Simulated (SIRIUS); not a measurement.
Set up this calculation in SIRIUS 7.10.0, as the native input.

| Quantity | Value |
| --- | --- |
| Task | single point |
| Functional | LDA |
| Potentials or basis | PseudoDojo 0.4.1 PBE standard (scalar relativistic) |
| Cutoff | 1152 eV |
| Density cutoff | 4606 eV |
| k mesh | 7 × 7 × 5 |
| Occupations | fermi-dirac, width 0.05 eV |
| Spin | no spin polarisation |
| Libxc names | ["XC_LDA_X", "XC_LDA_C_PW"] |
| Energy tol | 1e-08 Ha |
| Density tol | 1e-06 |
| Mixer | anderson |
| Mixing beta | 0.7 |
| Max scf | 100 |
| Radial cutoff for the potentials' integrals | 6.5 bohr |

The system is TiSi.

```xyz
2
Lattice="1.8162 -2.1176 0.0000 1.8162 2.1176 0.0000 0.0000 0.0000 3.8039" Properties=species:S:1:pos:R:3 pbc="T T T"
Ti    1.8162    0.0000    0.0000
Si    0.0000    0.0000    1.9020
```

The cell comes from a database or a generator and needn't be the stable form of this composition.

The input as run:

sirius.json

```json
{
  "control": {
    "processing_unit": "cpu",
    "verbosity": 2,
    "num_bands_to_print": 15,
    "print_forces": true,
    "print_stress": true
  },
  "parameters": {
    "electronic_structure_method": "pseudopotential",
    "xc_functionals": ["XC_LDA_X", "XC_LDA_C_PW"],
    "gk_cutoff": 9.2,
    "pw_cutoff": 18.4,
    "ngridk": [7, 7, 5],
    "shiftk": [0, 0, 0],
    "smearing": "fermi_dirac",
    "smearing_width": 0.0018374661,
    "num_bands": 15,
    "num_mag_dims": 0,
    "num_dft_iter": 100,
    "energy_tol": 1e-08,
    "density_tol": 1e-06
  },
  "iterative_solver": {
    "type": "davidson",
    "min_tolerance": 1e-09,
    "tolerance_scale": [0.1, 0.25]
  },
  "mixer": {
    "type": "anderson",
    "beta": 0.7,
    "max_history": 8
  },
  "settings": {
    "tol_ne": 1e-10,
    "pseudo_grid_cutoff": 6.5
  },
  "unit_cell": {
    "lattice_vectors": [
      [3.432079013571, -4.001729394935, 0.0],
      [3.432079013571, 4.001729394935, 0.0],
      [0.0, 0.0, 7.188393456152]
    ],
    "atom_coordinate_units": "lattice",
    "atom_types": ["Ti", "Si"],
    "atom_files": {
      "Si": "Si.json",
      "Ti": "Ti.json"
    },
    "atoms": {
      "Ti": [
        [0.5, 0.5, 0.0]
      ],
      "Si": [
        [0.0, 0.0, 0.5]
      ]
    }
  }
}
```

Potentials or basis: PseudoDojo 0.4.1 PBE standard (scalar relativistic).

The run is started by

```bash
$ upf_to_json Si.upf
$ upf_to_json Ti.upf
$ OMP_NUM_THREADS=1 sirius.scf --input=sirius.json --output=out.json --task=0
```

It gave:

The pressure is -6.3 GPa and the band gap on the k mesh is none (metal or under the smearing width).

Caveat: the potentials were made for another functional, which shifts forces and pressure.

Run time: 30 s on 1 thread of Arm Neoverse V2, with other jobs on the host, peak memory 0.4 GiB.
